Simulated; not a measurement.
# Charge transition levels of the Al on the Si site in Si, term by term

The calculation used DFT PBE, scalar-relativistic, plane waves, PAW. (420 eV cutoff, 2×2×2 k-mesh, Gaussian smearing of 0.01 eV, collinear spin in charge 0 alone)

Host crystal, relaxed:

```
Si
1.0
     0.00000    2.73505    2.73505
     2.73505    0.00000    2.73505
     2.73505    2.73505    0.00000
Si
2
Direct
  0.25000 0.25000 0.25000
  0.00000 0.00000 0.00000
```

The Al on the Si site was set at (0.250, 0.250, 0.250) of the host cell, in a supercell of 40 sites (818 Å³), relaxed at fixed cell in each charge q. The host's Kohn–Sham gap is 0.61 eV and its static dielectric constant 13.0 (mean). For each charge: the supercell's free energy over the neutral one with q electrons exchanged at the valence band top, F(q) − F(0) + qE_v; the image-charge term; and the term that aligns the potential far from the defect with the host's.

| q | F(q) − F(0) + qE_v (eV) | image charge (eV) | alignment (eV) |
| --- | --- | --- | --- |
| +1 | 0.251 | 0.171 | -0.165 |
| 0 | 0.000 | 0.000 | 0.000 |
| -1 | 0.006 | 0.171 | 0.011 |

**Question.** Add the terms and find the levels between neighbouring charges, ε(q/q′) = [A(q′) − A(q)]/(q − q′), with and without the two corrections.

**Answer.** A(q): 0.257 eV for +1, 0.000 eV for 0, 0.188 eV for -1.
```
 level corrected (eV over E_v) uncorrected (eV)
(+1/0)                    -0.26             -0.25
(0/-1)                     0.19              0.01
```

As a check, a point charge in a simple cubic cell of this volume has q²αe²/(2εL) = 0.168 q² eV (e² = 14.40 eV Å, α = 2.837, L = 9.35 Å); the shape of the real cell can change it somewhat. The term grows as q², so it pushes donor levels down and acceptor levels up.

**Question.** Which of these charges is lowest with the Fermi level at the valence band top, at mid-gap and at the conduction band bottom?

**Answer.** The line A(q) + qE_F that lies lowest gives the charge: 0 at E_F = 0.00 eV, -1 at E_F = 0.30 eV, -1 at E_F = 0.61 eV. (+1/0) falls outside this Kohn–Sham gap, so the change of charge isn't reached within it; the real gap is usually wider and may hold a localised level, while a level that comes from a carrier in the host's bands only marks the band edge and moves with it. In charge +1, 0 the cell has partly filled levels, from a carrier spread over the host's bands, a defect level that the small cell broadens into a band, or a degenerate defect level that the symmetric start can't split, so the levels beside it are doubtful. In charge +1 the extra carrier may sit in the host's bands, sampled away from their edge; a term of -0.26 eV would put the level beside it at that edge (it also undoes corrections that don't apply to a spread carrier) and isn't included above. Charges beyond those computed could lie lower near the band edges.

**Question.** The neutral defect forms at 0.84 eV with atoms taken from and returned to the elements. What are the formation energies at those three Fermi levels, and what share of sites would hold the defect at 1200 K with E_F at mid-gap, if the host still stood at that temperature?

**Answer.** E_f = E_f(0) + A(q) + qE_F = 0.84, 0.72, 0.42 eV. In the dilute limit the share is exp(−E_f/k_BT) = exp(−0.724/0.1034) = 9.1×10⁻⁴, leaving out degeneracy and vibrational entropy. Both elements stand at their elemental potentials, a limit that the host or competing compounds often put out of reach. The small cell and the narrow Kohn–Sham gap leave errors of tenths of an eV or more, which change the share by orders of magnitude.

Al brings one valence electron fewer than the Si it replaces, so the four bonds around it lack one electron. Taking up that electron completes the bonding shell, which is why the negative charge is lowest at mid-gap and at the conduction band bottom, as expected of an acceptor. The formation energy falls from 0.84 to 0.42 eV across the gap for the same reason: electron-rich Si favours the ionised acceptor.

The corrected (0/-1) value of 0.19 eV shouldn't be read as a binding energy. Al is known as a shallow acceptor in Si, with a hole bound weakly in a wide orbit because the host screens the Coulomb attraction strongly. Nearly all of the computed depth comes from the 0.171 eV image-charge term, and a cell this small can't hold such an orbit, so the depth probably reflects the finite cell rather than a compact defect state. Nor does the (+1/0) value point to donor behaviour, since a second hole would be expected to enter the valence band.

Timing: 6 of the runs behind this took 1.4 s to 1.8 min of wall time each (median 21 s), on 1 to 4 threads of Arm Neoverse N1 or Arm Neoverse V1 (where recorded). Of these: PBE single point, 10 s on 4 threads; PBE relaxation (3 runs), 32 s to 1.8 min each on 4 threads. Launch command of the longest: `dft run input.yaml --threads 4 --pin off --max-ram 10240MiB --backend cpu --events-out ev --progress --plain --runs-dir out`. Each time covers all that its run computed. Some machines were shared with other jobs. The program was a development build.
